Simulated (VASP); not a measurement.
# CdIn2Se4 (I-4) in VASP: single point with PBE

Aim: the single point of CdIn2Se4 with PBE.

Everything below comes from runs of VASP 6.6.1. Logs are shortened: lines on timing, memory, paths and dates and some standing lists are left out, and cuts for length are marked.

**1. The structure**

The structure is tetragonal, space group I-4 (No. 82). Conventional cell: a = 6.004 Å, b = 6.004 Å, c = 11.795 Å, α = 90.00°, β = 90.00°, γ = 90.00°. Cd (site symmetry -4) is surrounded by 4 Se at 2.69 Å. Around In (site symmetry -4) lie 4 Se at 2.64 Å. In (site symmetry -4) is surrounded by 4 Se at 2.64 Å. Se (site symmetry 1) is surrounded by 2 In at 2.64 Å and 1 Cd at 2.69 Å.

The cell comes from a database or a generator and needn't be the stable form of this composition.

**2. Single point, PBE**

INCAR

```
SYSTEM = CdIn2Se4
PREC = Accurate ; ENCUT = 520
EDIFF = 1E-6 ; ISMEAR = 0
SIGMA = 0.02 ; LREAL = .FALSE.
LASPH = .TRUE. ; NELM = 100
ALGO = Fast ; ISIF = 2
LWAVE = .FALSE. ; LCHARG = .TRUE.
GGA = PE ; LELF = .TRUE.
LVHAR = .TRUE. ; NBANDS = 40
```

KPOINTS

```
Automatic mesh
0
G
  6 6 6
  0 0 0
```

POSCAR

```
CdIn2Se4
1.0
   -3.0020250958      3.0020250958      5.8977284074
    3.0020250958     -3.0020250958      5.8977284074
    3.0020250958      3.0020250958     -5.8977284074
Cd In Se
1 2 4
Direct
    0.0000000000      0.0000000000      0.0000000000
    0.5000000000      0.5000000000      0.0000000000
    0.2500000000      0.7500000000      0.5000000000
    0.8644153086      0.3724618378      0.9649195403
    0.6275381622      0.5924577025      0.4919534708
    0.1005042317      0.1355846914      0.5080465292
    0.4075422975      0.8994957683      0.0350804597
```

Potentials or basis: VASP PAW PBE potentials, release 64 (Cd, In_d, Se).

Started as:

```console
$ cat potpaw_PBE.64/Cd/POTCAR potpaw_PBE.64/In_d/POTCAR potpaw_PBE.64/Se/POTCAR > POTCAR
$ mpirun -np 1 vasp_std > vasp.out
```

OUTCAR:

```text
SYSTEM = CdIn2Se4
   PREC = Accurate
   ENCUT = 520
   EDIFF = 1E-6
   ISMEAR = 0
   LREAL = .FALSE.
   LASPH = .TRUE.
   NELM = 100
   ISIF = 2
   GGA = PE

 ion  position               nearest neighbor table
   1  0.000  0.000  0.000-   6 2.69   4 2.69   5 2.69   7 2.69
   2  0.500  0.500  0.000-   4 2.64   5 2.64   6 2.64   7 2.64
   3  0.250  0.750  0.500-   7 2.64   5 2.64   6 2.64   4 2.64
   4  0.864  0.372  0.965-   2 2.64   3 2.64   1 2.69
   5  0.628  0.592  0.492-   2 2.64   3 2.64   1 2.69
   6  0.101  0.136  0.508-   2 2.64   3 2.64   1 2.69
   7  0.408  0.899  0.035-   2 2.64   3 2.64   1 2.69

  LATTYP: Found a body centered tetragonal cell.
 ALAT       =     6.0040501916
 C/A-ratio  =     1.9645833127

  Lattice vectors:

 A1 = (  -3.0020250958,   3.0020250958,   5.8977284074)
 A2 = (   3.0020250958,  -3.0020250958,   5.8977284074)
 A3 = (   3.0020250958,   3.0020250958,  -5.8977284074)

Analysis of symmetry for initial positions (statically):
=====================================================================
 Subroutine PRICEL returns:
 Original cell was already a primitive cell.

 Routine SETGRP: Setting up the symmetry group for a
 body centered tetragonal supercell.

 Subroutine GETGRP returns: Found  4 space group operations
 (whereof  4 operations were pure point group operations)
 out of a pool of 16 trial point group operations.

The static configuration has the point symmetry S_4 .

Analysis of symmetry for dynamics (positions and initial velocities):
=====================================================================
 Subroutine PRICEL returns:
 Original cell was already a primitive cell.

 Routine SETGRP: Setting up the symmetry group for a
 body centered tetragonal supercell.

 Subroutine GETGRP returns: Found  4 space group operations
 (whereof  4 operations were pure point group operations)
 out of a pool of 16 trial point group operations.

The dynamic configuration has the point symmetry S_4 .

 Subroutine INISYM returns: Found  4 space group operations
 (whereof  4 operations are pure point group operations),
 and found     1 'primitive' translations

----------------------------------------------------------------------------------------

                                     Primitive cell

  volume of cell :     212.6050

  direct lattice vectors                    reciprocal lattice vectors
    -3.002025096  3.002025096  5.897728407     0.000000000  0.166554237  0.084778404
     3.002025096 -3.002025096  5.897728407     0.166554237  0.000000000  0.084778404
     3.002025096  3.002025096 -5.897728407     0.166554237  0.166554237  0.000000000

  length of vectors
     7.266877577  7.266877577  7.266877577     0.186889517  0.186889517  0.235543261

  position of ions in fractional coordinates (direct lattice)
     0.000000000  0.000000000  0.000000000
     0.500000000  0.500000000  0.000000000
     0.250000000  0.750000000  0.500000000
     0.864415309  0.372461838  0.964919540
     0.627538162  0.592457702  0.491953471
     0.100504232  0.135584691  0.508046529
     0.407542298  0.899495768  0.035080460

  ion indices of the primitive-cell ions
   primitive index   ion index
                 1           1
                 2           2
                 3           3
                 4           4
                 5           5
                 6           6
                 7           7

----------------------------------------------------------------------------------------

 KPOINTS: Automatic mesh

Automatic generation of k-mesh.
 Grid dimensions read from file:
 generate k-points for:    6    6    6

 Generating k-lattice:

  Cartesian coordinates                     Fractional coordinates (reciprocal lattice)
     0.000000000  0.027759040  0.014129734     0.166666667  0.000000000 -0.000000000
     0.027759040  0.000000000  0.014129734     0.000000000  0.166666667 -0.000000000
     0.027759040  0.027759040  0.000000000     0.000000000  0.000000000  0.166666667

  Length of vectors
     0.031148253  0.031148253  0.039257210

  Shift w.r.t. Gamma in fractional coordinates (k-lattice)
     0.000000000  0.000000000  0.000000000

 Subroutine IBZKPT returns following result:
 ===========================================

 Found     36 irreducible k-points:

 Following reciprocal coordinates:
            Coordinates               Weight
  0.000000  0.000000  0.000000      1.000000
  0.166667  0.000000 -0.000000      8.000000
  0.333333  0.000000  0.000000      8.000000
  0.500000  0.000000  0.000000      4.000000
  0.166667  0.166667 -0.000000      8.000000
  0.333333  0.166667  0.000000      8.000000
[... 16 lines left out ...]
  0.333333 -0.333333  0.166667      4.000000
 -0.166667  0.333333  0.166667      8.000000
 [... further k-points ...]
   k-points           NKPTS =     36   k-points in BZ     NKDIM =     36   number of bands    NBANDS=     40
   number of dos      NEDOS =    301   number of ions     NIONS =      7
   total plane-waves  NPLWV = 157464
   dimension x,y,z NGX =    54 NGY =   54 NGZ =   54
   dimension x,y,z NGXF=   108 NGYF=  108 NGZF=  108
   ions per type =               1   2   4
   NGX,Y,Z   is equivalent  to a cutoff of  12.35, 12.35, 12.35 a.u.
   NGXF,Y,Z  is equivalent  to a cutoff of  24.71, 24.71, 24.71 a.u.
 SYSTEM =  CdIn2Se4
   PREC   = accura    normal or accurate (medium, high low for compatibility)
   ISTART =      0    job   : 0-new  1-cont  2-samecut
   ICHARG =      2    charge: 1-file 2-atom 10-const
   ISPIN  =      1    spin polarized calculation?
   LNONCOLLINEAR =      F non collinear calculations
   LSORBIT =      F    spin-orbit coupling
   LASPH  =      T    aspherical Exc in radial PAW
   ENCUT  =  520.0 eV  38.22 Ry    6.18 a.u.  13.51 13.51 13.51*2*pi/ulx,y,z
   NELM   =    100;   NELMIN=  2; NELMDL= -5     # of ELM steps
   EDIFF  = 0.1E-05   stopping-criterion for ELM
   LREAL  =      F    real-space projection
   EDIFFG = 0.1E-04   stopping-criterion for IOM
   NSW    =      0    number of steps for IOM
   IBRION =     -1    ionic relax: 0-MD 1-quasi-New 2-CG
   NFREE  =      0    steps in history (QN), initial steepest desc. (CG)
   ISIF   =      2    stress and relaxation
   ISYM   =      2    0-nonsym 1-usesym 2-fastsym
   POTIM  = 0.5000    time-step for ionic-motion
   TEBEG  =    0.0;   TEEND  =   0.0 temperature during run
   PSTRESS=    0.0 pullay stress
   NELECT =      62.0000    total number of electrons
   NUPDOWN=      -1.0000    fix difference up-down
   EMIN   =  10.00;   EMAX   =-10.00  energy-range for DOS
   EFERMI =   0.00;   METHOD = LEGACY
   ISMEAR =     0;   SIGMA  =   0.02  broadening in eV -4-tet -1-fermi 0-gaus
   EFERMI_NEDOS =   21; number of points for ismear=-14 and -15
   IALGO  =     68    algorithm
   IMIX   =      4    mixing-type and parameters
     AMIX     =   0.40;   BMIX     =  1.00
     AMIX_MAG =   1.60;   BMIX_MAG =  1.00
  volume/ion in A,a.u.               =      30.37       204.96
  Fermi-wavevector in a.u.,A,eV,Ry     =   1.085628  2.051539 16.035657  1.178588
  Thomas-Fermi vector in A             =   2.221746
   LORBIT       =      0    0 simple, 1 ext, 2 COOP (PROOUT), +10 PAW based schemes
   GGA     = PE    functional components
   LHFCALC =     F    Hartree Fock is set to
   AEXX    =    0.0000 exact exchange contribution
   IVDW    =     0    specifies the selected vdW correction
   LEPSILON=     F    determine dielectric tensor
   LRPA    =     F    only Hartree local field effects (RPA)
 non-spin polarized calculation
 RMM-DIIS sequential band-by-band and
 Gauss-broadening in eV      SIGMA  =   0.02
  energy-cutoff  :      520.00
  volume of cell :      212.60
 maximum number of plane-waves:      5750
   NGX = 27   NGY = 27   NGZ = 27

 number of electron      61.9999986 magnetization

 Free energy of the ion-electron system (eV)
  ---------------------------------------------------
  ext. energy  EPLUGINS =         0.00000000
  ---------------------------------------------------
  free energy    TOTEN  =       -23.94722903 eV

  energy without entropy =      -23.94722903  energy(sigma->0) =      -23.94722903

 E-fermi :   1.9819     XC(G=0):  -8.6104

 val. band max:        1.8913450120   @ k =   0.0000   0.0000   0.0000
 cond. band min:       2.8479753936   @ k =   0.0000   0.0000   0.0000
 fundamental gap:      0.9566303816
 Fermi energy:         1.9819484986

 k-point     1 :       0.0000    0.0000    0.0000
  band No.  band energies     occupation
      1     -12.1961      2.00000
      2     -12.1791      2.00000
      3     -12.1791      2.00000
      4     -11.9897      2.00000
      5     -11.9730      2.00000
      6     -11.9730      2.00000
[... 32 lines left out ...]
     39       7.5616      0.00000
     40       7.5998      0.00000

 k-point     2 :       0.1667    0.0000   -0.0000
  band No.  band energies     occupation
      1     -12.1993      2.00000
      2     -12.1821      2.00000
      3     -12.1699      2.00000
      4     -11.9981      2.00000
      5     -11.9809      2.00000
      6     -11.9706      2.00000
[... 32 lines left out ...]
     39       7.6448      0.00000
     40       7.8010      0.00000

 k-point     3 :       0.3333    0.0000    0.0000
  band No.  band energies     occupation
      1     -12.2030      2.00000
      2     -12.1885      2.00000
      3     -12.1503      2.00000
      4     -12.0253      2.00000
      5     -11.9860      2.00000
      6     -11.9671      2.00000
[... 853 lines left out ...]
  band No.  band energies     occupation
      1     -12.2179      2.00000
      2     -12.1749      2.00000
      3     -12.1333      2.00000
      4     -12.0560      2.00000
      5     -11.9817      2.00000
      6     -11.9712      2.00000
[... 32 lines left out ...]
     39       8.0521      0.00000
     40       8.1715      0.00000

 k-point    24 :      -0.1667    0.3333    0.1667
  band No.  band energies     occupation
      1     -12.2069      2.00000
      2     -12.1895      2.00000
      3     -12.1345      2.00000
      4     -12.0487      2.00000
      5     -11.9851      2.00000
      6     -11.9641      2.00000
[... 32 lines left out ...]
     39       7.7190      0.00000
     40       8.0716      0.00000

 [... further k-points ...]

------------------------ aborting loop because EDIFF is reached ----------------------------------------

  FORCE on cell =-STRESS in cart. coord.  units (eV):
  Direction    XX          YY          ZZ          XY          YZ          ZX
  --------------------------------------------------------------------------------------
  -------------------------------------------------------------------------------------
  Total        0.1382077      0.1382077      0.1428083      0.0000007      0.0000000     -0.0000000
  in kB        1.0415241      1.0415241      1.0761942      0.0000051      0.0000000     -0.0000000
  external PRESSURE =       1.0530808 kB  Pullay stress =       0.0000000 kB

 VOLUME and BASIS-vectors are now :
 -----------------------------------------------------------------------------
  energy-cutoff  :      520.00
  volume of cell :      212.60
      direct lattice vectors                 reciprocal lattice vectors
    -3.002025096  3.002025096  5.897728407     0.000000000  0.166554237  0.084778404
     3.002025096 -3.002025096  5.897728407     0.166554237  0.000000000  0.084778404
     3.002025096  3.002025096 -5.897728407     0.166554237  0.166554237  0.000000000

 POSITION                                       TOTAL-FORCE (eV/Angst)
 -----------------------------------------------------------------------------------
      0.00000      0.00000      0.00000        -0.000000      0.000000      0.000000
      0.00000      0.00000      5.89773        -0.000000      0.000000      0.000000
      3.00203      0.00000      2.94886        -0.000000      0.000000      0.000000
      1.41986      4.37357      1.60393         0.005805     -0.014641      0.014761
      1.37154      1.58217      4.29380        -0.014641     -0.005805     -0.014761
      1.63048      1.41986     -1.60393         0.014641      0.005805     -0.014761
      1.58217     -1.37154      7.50166        -0.005805      0.014641      0.014761
 -----------------------------------------------------------------------------------
    total drift:                                0.000003      0.000003      0.000002

  FREE ENERGIE OF THE ION-ELECTRON SYSTEM (eV)
  ---------------------------------------------------
  free  energy   TOTEN  =       -23.9472290287 eV

  energy  without entropy=      -23.9472290287  energy(sigma->0) =      -23.94722903
```

It took 7.2 min on 1 thread of Intel Xeon Platinum 8488C (Sapphire Rapids), shared host; peak memory 0.58 GiB.

Results:

* Free energy: -23.9472 eV
* Pressure: 0.1 GPa
* Largest force: 0.022 eV/Å
* Band gap on the k mesh: 0.96 eV, direct

Forces in eV/Å, atoms in the order of the input:
```
Cd   0.000  0.000  0.000
In   0.000  0.000  0.000
In   0.000  0.000  0.000
Se   0.006 -0.015  0.015
Se  -0.015 -0.006 -0.015
Se   0.015  0.006 -0.015
Se  -0.006  0.015  0.015
```

Caveat: spin-orbit coupling is left out, which moves the levels of the heavy elements. Expect the measured gap to be larger: semilocal functionals such as PBE lack the derivative discontinuity.
